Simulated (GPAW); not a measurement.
The system is Ti.

```xyz
1
Lattice="-1.6410 1.6410 1.6410 1.6410 -1.6410 1.6410 1.6410 1.6410 -1.6410" Properties=species:S:1:pos:R:3 pbc="T T T"
Ti    0.0000    0.0000    0.0000
```

This isn't the form of Ti at room conditions, which is hcp.

```yaml
Program: GPAW 26.7.0
Task: relaxation of cell and atoms
Functional: PBEsol
Potentials_or_basis: PAW data sets generated in the run's folder for this functional
Cutoff: 600 eV
Basis: pw
k_mesh: 11 × 11 × 11
Occupations: fermi-dirac, width 0.05 eV
Spin: no spin polarisation
```

At the start: pressure -7.2 GPa; volume 17.68 Å³/atom.

Question: How do energy, volume and symmetry change on relaxing?

Answer: Over 4 steps the energy falls by 23.5 meV/atom and the volume is 16.47 Å³/atom (-6.8 %); space group Im-3m (No. 229, to 0.05 Å).

Step by step:
| step | energy change (eV) | largest force (eV/Å) | pressure (GPa) | volume (Å³) |
| --- | --- | --- | --- | --- |
| 1 | 0.0000 | 0.0000 | -7.22 | 17.68 |
| 2 | -0.0184 | 0.0000 | -3.98 | 17.08 |
| 3 | -0.0233 | 0.0000 | 0.24 | 16.43 |
| 4 | -0.0235 | 0.0000 | -0.01 | 16.47 |

Final structure:
```
CELL_PARAMETERS angstrom
-1.60267 1.60267 1.60267
1.60267 -1.60267 1.60267
1.60267 1.60267 -1.60267
ATOMIC_POSITIONS crystal
Ti 0.00000 0.00000 0.00000
```

Caveat: the real-space grid changes only in steps as the cell moves.

Timing: the PBEsol cell relaxation behind this took 35 s of wall time on one thread of Intel Xeon Platinum 8375C (Ice Lake). The host was shared with other jobs.
